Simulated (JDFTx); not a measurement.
**MgRh under changes of volume**

One of the cells (14.884 Å³/atom); the others are scaled copies at fixed shape and fractional positions:

```
CELL_PARAMETERS angstrom
3.09920 0.00000 0.00000
0.00000 3.09920 0.00000
0.00000 0.00000 3.09920
ATOMIC_POSITIONS crystal
Rh 0.50000 0.50000 0.50000
Mg 0.00000 0.00000 0.00000
```

* Program: JDFTx 1.7.0 (patched build)
* Functional: PBE
* Potentials or basis: PseudoDojo-SR-PBE-0.5-standard
* Cutoff: 1197 eV
* Density cutoff: 9578 eV
* k mesh: 9 × 9 × 9
* Occupations: fermi-dirac, width 0.05 eV
* Spin: no spin polarisation

```csv
volume (Å³/atom),energy over the lowest point (meV/atom),pressure (GPa)
13.991,?,?
14.289,23.96,8.5
14.586,10.84,5.5
14.884,3.04,2.8
15.182,0.00,0.4
15.479,1.23,-1.8
15.777,6.32,-3.7
```

What does the run at 13.991 Å³/atom give?

Energy over the lowest point 42.98 meV/atom; pressure 11.9 GPa.

Worked out: A Birch-Murnaghan fit of order 3 (a polynomial in V^(-2/3)) to the other rows has its minimum at 15.24 Å³/atom with B0 = V·E''(V) = 115 GPa and B' = 4.6. It gives 43.07 meV/atom at 13.991 Å³/atom, against the run's 42.98, and -dE/dV = 12.0 GPa, against 11.9.

Energies are extrapolated to zero smearing.

Cost: 7 timed runs behind this (PBE equation of state; inputs of 2 atoms) needed 52 to 57 s of wall time each (median 53 s), on one thread of Arm Neoverse V2. Launch command: `jdftx -c 1 -i MgRh.in -o MgRh.out`. The hosts were shared with other jobs, which can slow a run.
